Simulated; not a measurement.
# NbW (Cmmm): further runs, part 2 of 2

## (3) Phonons, PBEsol

File input.yaml:

```yaml
crystal:
  lattice:
    - [1.61742925, -2.2736268592, 0.0]
    - [1.61742925, 2.2736268592, 0.0]
    - [0.0, 0.0, 4.5984946638]
  atoms:
    - { symbol: W, position: [0.5, 0.5, 0.5] }
    - { symbol: Nb, position: [0.0, 0.0, 0.0] }
hamiltonian:
  xc: pbesol
  pseudopotentials: { kind: paw }
kpoints:
  mp_grid: { grid: [8, 8, 6] }
scf:
  occupations: { method: fermi_dirac, width: 0.05 }
phonons:
  method: dfpt
  qmesh: [2, 2, 2]
  temperatures: { t_max: 1000, t_step: 100 }
  qpath:
    path:
      - [[0.0, 0.0, 0.0], [0.3765179691, 0.3765179691, 0.0], [0.0, 0.5, 0.0], [0.0, 0.5, 0.5], [0.3765179691, 0.3765179691, 0.5], [0.0, 0.0, 0.5], [0.0, 0.0, 0.0], [-0.5, 0.5, 0.0], [-0.3765179691, 0.6234820309, 0.0], [-0.3765179691, 0.6234820309, 0.5], [-0.5, 0.5, 0.5], [-0.5, 0.5, 0.0]]
      - [[0.0, 0.0, 0.5], [-0.5, 0.5, 0.5]]
    npoints: 8
```

Potentials or basis: built-in PAW.

Launch:

```
> dft run input.yaml --threads 2 --pin off --max-ram 5632MiB --backend cpu --events-out ev --progress --plain --runs-dir out
```

What it wrote:

```text
Warning: RAYON_NUM_THREADS=2 ignored (pool sized by the plan → 2); use --threads N
Engine: dft, x86_64-unknown-linux-gnu
Pseudopotentials: kind: paw
Pseudopotential: W, paw, valence charge 14, recommended cutoff 420 eV (normal), W.paw
Pseudopotential: Nb, paw, valence charge 13, recommended cutoff 420 eV (normal), Nb.paw
Functional definition: PBEsol
  exchange = pbesol_x
  correlation = pbesol_c
Crystal: 2 atoms, lattice volume = 33.821 Å³
Basis set: ecut = 420 eV, 649 PW (Γ), exchange–correlation on 40×40×64 points (8 copies of the dense FFT grid, shifted against one another)
Bands: 18, of which v1, the nominal top of the filled ones, is band 14 counted from 1 (13 counted from 0)
Symmetry: 8 space group operations
k-points: 84 of 384
Non-local potential: W, projectors of the file, l = 0: 3, l = 1: 2, l = 2: 2, l = 3: 1
Non-local potential: Nb, projectors of the file, l = 0: 3, l = 1: 2, l = 2: 2, l = 3: 1
PAW form: soft (Blöchl's): semilocal exchange-correlation on the pseudo side does not see the compensation charge
PAW frozen core: W, regenerated for the run's functional, and the local potential with it (the file was generated under x = pbe(κ = 0.804, μ = 0.2195149727645171), c = pbe(β = 0.06672455060314922))
PAW frozen core: Nb, regenerated for the run's functional, and the local potential with it (the file was generated under x = pbe(κ = 0.804, μ = 0.2195149727645171), c = pbe(β = 0.06672455060314922))
PAW one-centre angular grid: W, 590 points (default); XC on 64 Gauss nodes
PAW one-centre angular grid: Nb, 590 points (default); XC on 64 Gauss nodes
Initial density: superposition of atomic densities (neutral atoms: chi_scale 0, normalization atom), corrected by the library's trained network
Initial wavefunctions: pseudopotential atomic-orbital guess
Functional: x = pbesol(κ = 0.804, μ = 0.12345679012345678), c = pbesol(β = 0.046)
SCF iter   1: F=—  HF=-14752.118871 eV  |F-HF|=—  |Δ(HF+E_count)|=         —  Δρ=3.92e-3  dr2=6.78e-3  ethr=1.77e-3  ⟨swp⟩=5.2  Hψ=6613  notcnv=0
preconditioner: auto → none  [metal: Δε(μ)=0.037 eV  Ē_g=5.185 eV  σ=0.050 eV  W_gap=0.18  n_scr=6 (ndim 8)  ℏωp=21.2 eV  f_vac=0.000  D(μ)=0.86/eV (n_scr^D=2)  sad-step TF]
SCF iter   2: F=—  HF=-14752.119240 eV  |F-HF|=—  |Δ(HF+E_count)|=   3.69e-4  Δρ=2.57e-3  dr2=4.20e-3  ethr=2.51e-5  ⟨swp⟩=1.6  Hψ=2409  notcnv=0
SCF iter   3: F=—  HF=-14752.118758 eV  |F-HF|=—  |Δ(HF+E_count)|=   4.82e-4  Δρ=3.91e-4  dr2=5.71e-5  ethr=1.55e-5  ⟨swp⟩=1.7  Hψ=1628  notcnv=0
SCF iter   4: F=—  HF=-14752.118741 eV  |F-HF|=—  |Δ(HF+E_count)|=   1.73e-5  Δρ=1.12e-4  dr2=4.65e-6  ethr=2.12e-7  ⟨swp⟩=2.0  Hψ=2378  notcnv=0
SCF iter   5: F=—  HF=-14752.118739 eV  |F-HF|=—  |Δ(HF+E_count)|=   1.67e-6  Δρ=2.92e-5  dr2=2.66e-7  ethr=1.72e-8  ⟨swp⟩=1.8  Hψ=1799  notcnv=0
SCF iter   6: F=—  HF=-14752.118740 eV  |F-HF|=—  |Δ(HF+E_count)|=   3.26e-7  Δρ=5.00e-6  dr2=5.51e-9  ethr=9.86e-10  ⟨swp⟩=2.2  Hψ=2120  notcnv=0
SCF iter   7: F=—  HF=-14752.118740 eV  |F-HF|=—  |Δ(HF+E_count)|=  4.33e-10  Δρ=9.34e-7  dr2=8.22e-11  ethr=2.04e-11  ⟨swp⟩=2.7  Hψ=2610  notcnv=0
SCF iter   8: F=-14752.118740 eV  HF=-14752.118740 eV  |F-HF|=7.28e-12  |Δ(HF+E_count)|=  2.36e-11  Δρ=9.94e-8  dr2=2.72e-12  ethr=1.00e-12  ⟨swp⟩=6.0  Hψ=6016  notcnv=0
SCF 1 converged in 8 iterations: F = -14752.118740 eV  dr2 = 2.72e-12
phonons: the bands overlap, so this run is a metal and interpolates without the dipole-dipole term. If the crystal is really an insulator or semiconductor, its LO-TO splitting is missing
NSCF: frozen V_eff on 84 k-points
NSCF: frozen V_eff on 84 k-points
DFPT response loops at q = (0, 0, 0) (fractional): preconditioner auto → Kerker (q_TF=auto, 2.628 Å⁻¹) (partly filled bands, converged f_vac=0.000); β = 1.00, the filter's whole step (`scf.mixing.beta` (0.50) is not read by the response loops under this deck's `scf.mixing.preconditioner`; to damp them name `kerker` or `kerker_dos`, under which they read `scf.mixing.beta`, and type it under 1.00, their step now; both keys bind the ground state too); Broyden in place of MSR1
NSCF: frozen V_eff on 168 k-points
DFPT response loops at q = (0, 0, -0.5) (fractional): mixed as the last ones told, above
NSCF: frozen V_eff on 272 k-points
DFPT response loops at q = (0, -0.5, 0) (fractional): mixed as the last ones told, above
NSCF: frozen V_eff on 272 k-points
DFPT response loops at q = (0, -0.5, -0.5) (fractional): mixed as the last ones told, above
NSCF: frozen V_eff on 168 k-points
DFPT response loops at q = (-0.5, -0.5, 0) (fractional): mixed as the last ones told, above
NSCF: frozen V_eff on 168 k-points
DFPT response loops at q = (-0.5, -0.5, -0.5) (fractional): mixed as the last ones told, above
SCF converged after 8 iterations
Free energy (F): -14752.118740 eV
Harris-Foulkes:  -14752.118740 eV  (|F-HF|=7.28e-12)
Internal energy: -14752.111641 eV  (E = F + TS)
E sigma→0 (E₀):  -14752.115190 eV
Entropy (-TS):   -0.007099 eV (-3.550 meV/atom)
Fermi energy:    19.689973 eV
--- Per-component energies (eV) ---
  E_band       = -157.065692
  E_kinetic    = 844.349150
  E_local      = -1307.846305  (includes V_loc(G=0)·N_el)
  E_nonlocal   = 124.776128
  E_hartree    = 434.175361
  E_xc         = -439.430783
  E_vxc        = -450.830299  (∫ρ·V_xc dr)
  E_paw        = -11453.716094  (= ΣΔE_a)
  E_vpaw       = -235.865076  (= ΣTr[D̂ρ^β])
  E_aug_tail   = -0.000059  (compensation charges beyond the density's cutoff)
  E_ewald      = -2954.829539
  E_core_change = 0.410501  (= ΣΔE_core)
  E_smearing   = -0.007099  (= −TS)
  E_closure    = 0.000000  (closes the sum)
  Σ components = -14752.118740   (vs F -14752.118740, Δ=0.00e0)
--- Band table (eV; the first three rows and the last of 84) ---
  k-point 0: bands = ["-53.7793", "-34.5198", "-18.0839", "-17.7078", "-17.5180", "-10.6100", "-10.0798", "-9.8527", "11.9900", "15.1380", "17.2254", "19.4712", "19.5153", "19.5895", "21.3871", "22.4066", "22.5491", "23.0224"]
  k-point 1: bands = ["-53.7793", "-34.5204", "-18.0732", "-17.7071", "-17.5180", "-10.6346", "-10.0825", "-9.8526", "12.2683", "15.2202", "17.3291", "19.3018", "19.4533", "19.8794", "20.6046", "22.2658", "22.5438", "22.9556"]
  k-point 2: bands = ["-53.7792", "-34.5217", "-18.0515", "-17.7057", "-17.5179", "-10.6837", "-10.0880", "-9.8525", "12.9636", "15.3313", "17.6059", "18.8984", "19.1152", "19.4713", "20.7181", "21.9399", "22.5414", "22.7263"]
  k-point 83: bands = ["-53.6853", "-34.2404", "-18.4440", "-18.0949", "-17.8790", "-11.2715", "-10.6777", "-10.4147", "15.8303", "16.4064", "17.1024", "17.3289", "19.7228", "20.2841", "20.3931", "21.3983", "25.5050", "26.1177"]
--- Phonons (Γ-DFPT): 6 representative perturbations + reference (Σ response iterations 18) ---
  ASR residual: 2.270e-4 → 0.000e0 eV/Å²; symmetrization residual: 1.712e-5 eV/Å²
  ASR residual per site (eV/Å²): 2.27e-4 1.42e-4
  Γ frequencies (cm⁻¹): 0.00 0.00 0.00 164.19 174.69 227.96
--- Phonons (arbitrary-q DFPT): 6 irreducible q on the 2×2×2 mesh ---
  q = [0.0000, 0.0000, 0.0000] (star 1, of the zone-centre solve; hermiticity 2.90e-6, symmetrization 1.39e-14): -0.00 0.00 0.00 164.19 174.69 227.96
  q = [0.0000, 0.0000, -0.5000] (star 1, 6 solved perturbations on 84 of 384 k-point pairs; hermiticity 1.22e-8, symmetrization 5.90e-8): 77.89 93.06 109.53 133.20 139.67 190.75
  q = [0.0000, -0.5000, 0.0000] (star 2, 6 solved perturbations on 136 of 384 k-point pairs; hermiticity 3.73e-7, symmetrization 2.64e-8): 137.24 142.15 169.05 188.55 188.91 266.22
  q = [0.0000, -0.5000, -0.5000] (star 2, 6 solved perturbations on 136 of 384 k-point pairs; hermiticity 1.18e-6, symmetrization 8.81e-12): 133.54 151.40 155.81 187.98 220.13 263.51
  q = [-0.5000, -0.5000, 0.0000] (star 1, 6 solved perturbations on 84 of 384 k-point pairs; hermiticity 1.83e-6, symmetrization 3.50e-14): 141.87 147.93 181.02 226.22 243.38 266.78
  q = [-0.5000, -0.5000, -0.5000] (star 1, 6 solved perturbations on 84 of 384 k-point pairs; hermiticity 7.40e-9, symmetrization 2.49e-9): 148.41 156.63 183.39 210.88 227.27 265.40
  sum rule: each row above includes the acoustic sum rule's correction from the zone centre's row sums; it moved no ω² by more than (0.64 cm⁻¹)²
  mesh force constants: q→R imaginary residual 7.33e-18; ASR residual 2.270e-4 → 0.000e0 eV/Å²; symmetrization residual 3.553e-15 eV/Å²
  interpolated dispersion: 98 rows × 6 modes
  density of states and harmonic sums: on the 24×24×14 q-mesh, interpolated from the force constants of a 2×2×2 supercell (no non-analytic term)
  largest difference from the sums on the solved wave vectors: F 6.82e-2 eV, S 1.00e-4 and C_V 3.23e-5 eV/K
  zero-point energy: 0.064737 eV/cell   skipped modes (ω ≤ 0): 3   left out of the sums: 6.20e-5 of the cell's modes: C_V's classical limit lies that fraction below 3 k_B per atom; for a crystal, a wire or a layer, F and S can be off by more, and a phonons.interpolated_qmesh denser along its periods is the remedy for the sampling
```

Wall time 61 s (2 threads of Intel Xeon 6975P-C (Granite Rapids), shared host); peak memory 0.59 GiB.

Results:

```
Free energy              : -14752.1187 eV
Band gap on the k mesh   : none (metal or under the smearing width)
Highest phonon frequency : 267 cm⁻¹
```

Phonon frequencies in cm⁻¹ (negative: imaginary):
| q point | frequencies |
| --- | --- |
| (0.000, 0.000, 0.000) | 0 0 0 164 175 228 |
| (0.000, 0.000, -0.500) | 78 93 110 133 140 191 |
| (0.000, -0.500, 0.000) | 137 142 169 189 189 266 |
| (0.000, -0.500, -0.500) | 134 151 156 188 220 264 |
| (-0.500, -0.500, 0.000) | 142 148 181 226 243 267 |
| (-0.500, -0.500, -0.500) | 148 157 183 211 227 265 |

Caveat: the q mesh is small, so phonon branches between its points and thermal values are rough; the PAW data sets come from PBE, with cores solved anew for the run's functional, which leaves a small shift of forces and pressure. Spin-orbit coupling is left out, which matters for the levels of W.

## (4) Elastic constants, PBEsol

File input.yaml:

```yaml
crystal:
  lattice:
    - [1.61742925, -2.2736268592, 0.0]
    - [1.61742925, 2.2736268592, 0.0]
    - [0.0, 0.0, 4.5984946638]
  atoms:
    - { symbol: W, position: [0.5, 0.5, 0.5] }
    - { symbol: Nb, position: [0.0, 0.0, 0.0] }
hamiltonian:
  xc: pbesol
  pseudopotentials: { kind: paw }
kpoints:
  mp_grid: { grid: [8, 8, 6] }
scf:
  occupations: { method: fermi_dirac, width: 0.05 }
output:
  forces: true
  stress: true
elastic:
  mode: clamped_ion
  stencil: two_point
```

Potentials or basis: built-in PAW.

Launch:

```
> dft run input.yaml --threads 2 --pin off --max-ram 5632MiB --backend cpu --events-out ev --progress --plain --runs-dir out
```

What it wrote:

```text
Warning: RAYON_NUM_THREADS=2 ignored (pool sized by the plan → 2); use --threads N
[... 7 set-up lines as earlier in the session ...]
Crystal: 2 atoms, lattice volume = 33.821 Å³
Basis set: ecut = 420 eV, 649 PW (Γ), exchange–correlation on 40×40×64 points (8 copies of the dense FFT grid, shifted against one another)
Bands: 18, of which v1, the nominal top of the filled ones, is band 14 counted from 1 (13 counted from 0)
[... 1 set-up line as earlier in the session ...]
Space group: Cmmm (ITA 65), of the structure as read, at distance tolerance 3.2e-5 Å
k-points: 84 of 384
[... 9 set-up lines as earlier in the session ...]
[... 173 lines left out ...]
         0.000      0.000      0.000      0.000     65.871      0.000
         0.000      0.000      0.000      0.000      0.000     80.547
  reference stress σ⁰ (GPa):      6.880      6.648      6.750     -0.000     -0.000     -0.000
  C* (energy form; C + prestress term) asymmetry max|C*_kj − C*_jk| = 3.748e-2 GPa — a small one proves nothing (zero by symmetry where the batch's group is 432, −43m or m−3m); a large one is finite-difference/SCF noise where every solve meets its electron count
  moduli (Voigt/Reuss/Hill, GPa): K = 225.58/225.34/225.46   G = 91.38/79.99/85.68   E = 228.15   ν = 0.331
  mechanically stable: yes (min eigenvalue of sym C = 65.87 GPa)
  strain η (Voigt 11):  stress-route row diagonal C_11 = 407.49 GPa, energy-path curvature d²(F+E_count+ΔE)/dδ²/Ω₀ = 407.47 GPa
         δ    σ_11 (GPa)             F (eV)   n_scf  n_hpsi   n_pw
    -2.000e-3       6.0584      -14752.1214708       8   24970    678
     2.000e-3       7.6884      -14752.1156659       5   20036    686
  strain η (Voigt 22):  stress-route row diagonal C_22 = 318.72 GPa, energy-path curvature d²(F+E_count+ΔE)/dδ²/Ω₀ = 318.69 GPa
         δ    σ_22 (GPa)             F (eV)   n_scf  n_hpsi   n_pw
    -2.000e-3       6.0032      -14752.1214131       8   24651    678
     2.000e-3       7.2780      -14752.1158026       5   19164    698
  strain η (Voigt 33):  stress-route row diagonal C_33 = 316.32 GPa, energy-path curvature d²(F+E_count+ΔE)/dδ²/Ω₀ = 316.26 GPa
         δ    σ_33 (GPa)             F (eV)   n_scf  n_hpsi   n_pw
    -2.000e-3       6.1047      -14752.1214522       8   24966    686
     2.000e-3       7.3700      -14752.1157591       5   19712    686
  strain η (Voigt 23):  stress-route row diagonal C_44 = 127.58 GPa, energy-path curvature d²(F+E_count+ΔE)/dδ²/Ω₀ = 124.22 GPa
         δ    σ_23 (GPa)             F (eV)   n_scf  n_hpsi   n_pw
    -2.000e-3      -0.2552      -14752.1186881       7   36457    684
     2.000e-3       0.2552      -14752.1186881       5   25695    684
  strain η (Voigt 13):  stress-route row diagonal C_55 = 65.87 GPa, energy-path curvature d²(F+E_count+ΔE)/dδ²/Ω₀ = 62.50 GPa
         δ    σ_13 (GPa)             F (eV)   n_scf  n_hpsi   n_pw
    -2.000e-3      -0.1317      -14752.1187150       7   37867    686
     2.000e-3       0.1317      -14752.1187150       5   27376    686
  strain η (Voigt 12):  stress-route row diagonal C_66 = 80.55 GPa, energy-path curvature d²(F+E_count+ΔE)/dδ²/Ω₀ = 77.17 GPa
         δ    σ_12 (GPa)             F (eV)   n_scf  n_hpsi   n_pw
    -2.000e-3      -0.1611      -14752.1187085       6   39237    682
     2.000e-3       0.1611      -14752.1187085       5   31700    682
```

elastic_members.tsv:

```text
# convention: tension-positive GPa; Voigt order 11 22 33 23 13 12; engineering shear strains; stresses and constants hold the Pulay correction, whose part of sigma0, of c and of each member's stress the lines and columns named pulay_correction_..._gpa give (of c_energy it is that of c and, on the columns of strains 1 to 3, that of sigma0; of a layer's constants it is that of c in the plane, times a tenth of its plane spacing in ang); where a line pulay_correction_withheld stands none holds it
[... 33 lines left out ...]
5	2.0000000000e-3	6.8791397523e0	6.6465813679e0	6.7500353052e0	-0.0000000000e0	4.3427084682e-17	1.6109324418e-1	-1.4752118709e4	-1.4752115159e4	5	31700	682	nan	nan	0.0000000000e0	-3.6661070282e-2	-3.6022471042e-2	-3.6334166039e-2	3.3927409908e-20	-0.0000000000e0	-2.8473683876e-5	4.5722357121e-6	0.0000000000e0
```

Wall time 17 s (2 threads of Intel Xeon 6975P-C (Granite Rapids), shared host); peak memory 0.41 GiB.

Results:

```
Free energy            : -14752.1187 eV
Pressure               : -6.8 GPa
Band gap on the k mesh : none (metal or under the smearing width)
Voigt bulk modulus     : 226 GPa
```

Stress tensor (GPa, compression positive):
```
-6.88  0.00  0.00
 0.00 -6.65  0.00
 0.00  0.00 -6.75
```

Levels at points of the mesh, in eV from the Fermi level:
| k point | band 11 | band 12 | band 13 | band 14 | band 15 | band 16 | band 17 | band 18 |
| --- | --- | --- | --- | --- | --- | --- | --- | --- |
| (0.00, 0.00, 0.00) | -2.46 | -0.22 | -0.17 | -0.10 | 1.70 | 2.72 | 2.86 | 3.33 |
| (0.00, 0.00, -0.50) | -1.86 | -1.08 | -1.00 | -0.53 | 2.07 | 2.16 | 2.75 | 2.86 |
| (0.00, -0.50, 0.00) | -2.24 | -1.94 | -1.08 | -0.96 | 2.32 | 3.03 | 3.38 | 4.23 |
| (0.00, -0.50, -0.50) | -2.54 | -2.15 | 1.38 | 2.15 | 2.87 | 2.88 | 3.71 | 4.03 |
| (-0.50, -0.50, 0.00) | -4.45 | -2.34 | 1.80 | 2.90 | 3.72 | 5.54 | 5.62 | 5.64 |
| (-0.50, -0.50, -0.50) | -2.59 | -2.36 | 0.03 | 0.59 | 0.70 | 1.71 | 5.82 | 6.43 |

Elastic tensor in Voigt notation (GPa, ions clamped, in the Cartesian axes of the cell as first typed):
```
407 148 132   0   0   0
148 319 214   0   0   0
132 214 316   0   0   0
  0   0   0 128   0   0
  0   0   0   0  66   0
  0   0   0   0   0  81
```

Caveat: the cell is more than 3 GPa from zero pressure, which shifts response properties; elastic constants of metals need much finer meshes, so these are rough; the PAW data sets come from PBE, with cores solved anew for the run's functional, which leaves a small shift of forces and pressure. Spin-orbit coupling is left out, which matters for the levels of W.

## (5) Summary

| task | spin | k mesh | points for each segment of the path | q mesh | atoms under strain | gap on the mesh (eV) | pressure (GPa) |
| --- | --- | --- | --- | --- | --- | --- | --- |
| band structure | SOC, no magnetisation | 10 × 10 × 6 | 14 | - | - | none | -6.6 |
| phonons | off | 8 × 8 × 6 | 8 | 2 × 2 × 2 | - | none | - |
| elastic constants | off | 8 × 8 × 6 | - | - | clamped | none | -6.8 |

Alike in all rows: level PBEsol; potentials or basis built-in PAW; cell as given; cutoff (eV) 420; smearing fermi-dirac 0.05 eV.

Caveats: the PAW data sets come from PBE, with cores solved anew for the run's functional, which leaves a small shift of forces and pressure; the cell is more than 3 GPa from zero pressure, which shifts response properties (some runs); elastic constants of metals need much finer meshes, so these are rough (some runs).

Total energies depend on the potentials used, so only differences within one code and one set of settings carry meaning.
